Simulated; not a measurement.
# Two runs on Ga$_{2}$Cu

The cell is COD entry 1524302, as deposited and not checked against the literature; nothing was relaxed.

First run: DFT, PBE, PAW with the program's default frozen-core files, scalar-relativistic.

Command: `dft run input.yaml --threads 1 --pin off --max-ram 3072MiB --backend cpu --events-out ev --progress --plain --runs-dir out` The run took 28 s on 1 thread of Arm Neoverse V2 (shared host).

```yaml
crystal:
  lattice:
    - [2.83, 0.0, 0.0]
    - [0.0, 2.83, 0.0]
    - [0.0, 0.0, 5.839]
  atoms:
    - { symbol: Ga, position: [0.5, 0.5, 0.295] }
    - { symbol: Ga, position: [0.5, 0.5, 0.705] }
    - { symbol: Cu, position: [0.0, 0.0, 0.0] }
kpoints:
  mp_grid: { grid: [14, 14, 7] }
  band_path:
    path:
      - [0.0, 0.0, 0.0]
      - [0.0, 0.5, 0.0]
      - [0.5, 0.5, 0.0]
      - [0.0, 0.0, 0.0]
      - [0.0, 0.0, 0.5]
      - [0.0, 0.5, 0.5]
      - [0.5, 0.5, 0.5]
      - [0.0, 0.0, 0.5]
      - [0.0, 0.5, 0.0]
    npoints: 14
scf:
  occupations: { method: fermi_dirac, width: 0.08 }
hamiltonian:
  xc: pbe
  pseudopotentials: { kind: paw }
output:
  forces: true
  stress: true
  eigenvalues: true
  efg: { contact_densities: true }
  populations: true
  bader: true
  dos: { projected: true, de: 0.2, e_range: [-14, 8] }
  write_density: true
  write_potential: true
  elf: true
  volumetric_format: npy
```

Result: converged; pressure 1.38 GPa; largest force 0.981 eV/Å; 7 SCF iterations.

The input is then changed:

```diff
@@ -9,5 +9,5 @@
     - { symbol: Cu, position: [0.0, 0.0, 0.0] }
 kpoints:
-  mp_grid: { grid: [14, 14, 7] }
+  mp_grid: { grid: [5, 5, 2] }
   band_path:
     path:
@@ -23,5 +23,5 @@
     npoints: 14
 scf:
-  occupations: { method: fermi_dirac, width: 0.08 }
+  occupations: { method: fermi_dirac, width: 0.1 }
 hamiltonian:
   xc: pbe
@@ -33,6 +33,4 @@
   efg: { contact_densities: true }
   populations: true
-  bader: true
-  dos: { projected: true, de: 0.2, e_range: [-14, 8] }
   write_density: true
   write_potential: true
```

Question: What does the second run give?

Answer: It converged; energy at zero smearing -28.6 meV/atom from the first run; pressure 1.52 GPa; largest force 1.230 eV/Å; 6 SCF iterations.
